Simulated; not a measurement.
Write the native input for the program that does the following.

```yaml
Task: single point
Functional: PBE
Potentials_or_basis: built-in PAW
Cutoff: "420 eV (not typed: the program's choice for these potentials)"
k_mesh: 9 × 9 × 9
Occupations: gaussian, width 0.1 eV
Spin: collinear spin, ferromagnetic start
Starting_moments: "[0.0, 4.0] μB"
```

MnPd:

```
CELL_PARAMETERS angstrom
3.11013 0.00000 0.00000
0.00000 3.11013 0.00000
0.00000 0.00000 3.11013
ATOMIC_POSITIONS crystal
Pd 0.50000 0.50000 0.50000
Mn 0.00000 0.00000 0.00000
```

The cell comes from a database or a generator and needn't be the stable form of this composition.

These files were run (other wordings do the same):

input.yaml

```yaml
crystal:
  lattice:
    - [3.11012508, 0.0, 0.0]
    - [0.0, 3.11012508, 0.0]
    - [0.0, 0.0, 3.11012508]
  atoms:
    - { symbol: Pd, position: [0.5, 0.5, 0.5] }
    - { symbol: Mn, position: [0.0, 0.0, 0.0], spin: 4.0 }
hamiltonian:
  xc: pbe
  pseudopotentials: { kind: paw }
magnetization:
  spin_polarized: true
kpoints:
  mp_grid: { grid: [9, 9, 9] }
scf:
  occupations: { method: gaussian, width: 0.1 }
output:
  forces: true
  stress: true
  eigenvalues: true
```

Potentials or basis: built-in PAW.

Run with:

```sh
$ dft run input.yaml --threads 2 --pin off --max-ram 5632MiB --backend cpu --events-out ev --progress --plain --runs-dir out
```

Results of the run:

* Pressure: 1.1 GPa
* Band gap on the k mesh: none (metal or under the smearing width)
* Net moment: 4.35 μB per cell
* Absolute moment: 4.44 μB per cell
* Site moments: Pd +0.33; Mn +3.90 μB

Run time: 2.4 s on 2 threads of Intel(R) Xeon(R) Platinum 8259CL CPU @ 2.50GHz (Skylake/Cascade Lake) (shared host), peak memory 0.39 GiB.
